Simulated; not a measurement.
Mg5Se:

```xyz
6
Lattice="5.4205 -1.7205 0.0000 5.4205 1.7205 0.0000 -2.3905 0.0000 7.5514" Properties=species:S:1:pos:R:3 pbc="T T T"
Se    4.6410    0.0000    5.3126
Mg    1.4222    0.0000    5.0820
Mg    9.2141    0.0000    3.4314
Mg    6.4239    0.0000    2.2025
Mg    3.4319    0.0000    0.7904
Mg   -1.9870    0.0000    7.0939
```

The cell comes from a database or a generator and needn't be the stable form of this composition.

| Item | Value |
| --- | --- |
| Program | unnamed code |
| Task | relaxation of cell and atoms |
| Functional | PBEsol |
| Potentials or basis | built-in PAW |
| Cutoff | 420 eV (not typed: the program's choice for these potentials) |
| k mesh | 8 × 8 × 4 |
| Occupations | fermi-dirac, width 0.05 eV |
| Spin | no spin polarisation |

At the start: volume 23.47 Å³/atom.

Question: Where does the relaxation end?

Answer: It ends after 6 steps and the volume is 22.78 Å³/atom (-3.0 %); space group Cm (No. 8, to 0.05 Å).

Step by step:
```tsv
step	energy change (eV)	largest force (eV/Å)	volume (Å³)
1	0.0000	0.1123	140.85
2	-0.0205	0.0349	137.75
3	-0.0225	0.0229	136.68
4	-0.0228	0.0200	136.80
5	-0.0231	0.0069	136.69
6	-0.0229	0.0069	136.69
```

Final structure:
```
Se Mg
1.0
     5.32004   -1.72609    0.04822
     5.32004    1.72609    0.04822
    -2.27902    0.00000    7.42207
Se Mg
1 5
Direct
  0.58640 0.58640 0.70243
  0.28214 0.28214 0.67267
  0.95092 0.95092 0.45556
  0.65531 0.65531 0.29440
  0.33637 0.33637 0.10393
  0.02219 0.02219 0.93768
```

Caveat: the plane-wave basis is chosen anew once the cell has moved, so the energies of steps on either side of that aren't comparable; the PAW data sets come from PBE, with cores solved anew for the run's functional, which leaves a small shift of forces and pressure.

Time and hardware: the PBEsol cell relaxation behind this (6 atoms in its input) took 2.2 min of wall time on 2 threads of Intel Xeon Platinum 8375C (Ice Lake), with a peak memory of 0.65 GiB. Command: `dft run input.yaml --threads 2 --pin off --max-ram 5632MiB --backend cpu --events-out ev --progress --plain --runs-dir out`. The host was shared, and the program was a development build.
